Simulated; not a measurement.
BaO, DFT, LDA, all-electron LAPW, scalar-relativistic, run on 1 thread of Intel(R) Xeon(R) 6975P-C (Granite Rapids) on a shared host.

The geometry is COD entry 5910030, unchecked; take it as a test cell. It differs from other determinations. The listed cell was then made from it by scaling, straining or moving an atom.

Command: `dft run input.yaml --threads 1 --pin off --max-ram 3072MiB --backend cpu --events-out ev --progress --plain --runs-dir out`

```yaml
crystal:
  lattice:
    - [0.055, 2.7775, 2.7775]
    - [2.7775, 0.055, 2.7775]
    - [2.7775, 2.7775, 0.055]
  atoms:
    - { symbol: Ba, position: [0.0, 0.0, 0.0] }
    - { symbol: O, position: [0.5, 0.5, 0.5] }
kpoints:
  mp_grid: { grid: [8, 8, 8] }
  band_path:
    path:
      - [0.0, 0.0, 0.0]
      - [0.5, 0.5, 0.5]
      - [0.2451701269, 0.5, 0.7548298731]
      - [-0.2451701269, 0.2451701269, 0.5]
      - [0.0, 0.0, 0.5]
      - [0.0, 0.0, 0.0]
      - [-0.3725850634, 0.0, 0.3725850634]
      - [0.0, 0.3725850634, 0.6274149366]
      - [0.0, 0.5, 0.5]
    npoints: 5
scf:
  occupations: { method: fermi_dirac, width: 0.02 }
hamiltonian:
  xc: lda
  pseudopotentials: { kind: all_electron, lapw: { basis_error: 0.0005 } }
output:
  forces: true
  stress: true
  eigenvalues: true
```

How large is the problem that the program sets up?

65 irreducible k-points, 295 plane waves at Γ, 21 bands.

About how long does it take, and how much memory does it use?

9.2 s of wall time for 9 SCF iterations, with a peak of 0.37 GiB. Times on shared machines scatter by tens of per cent.
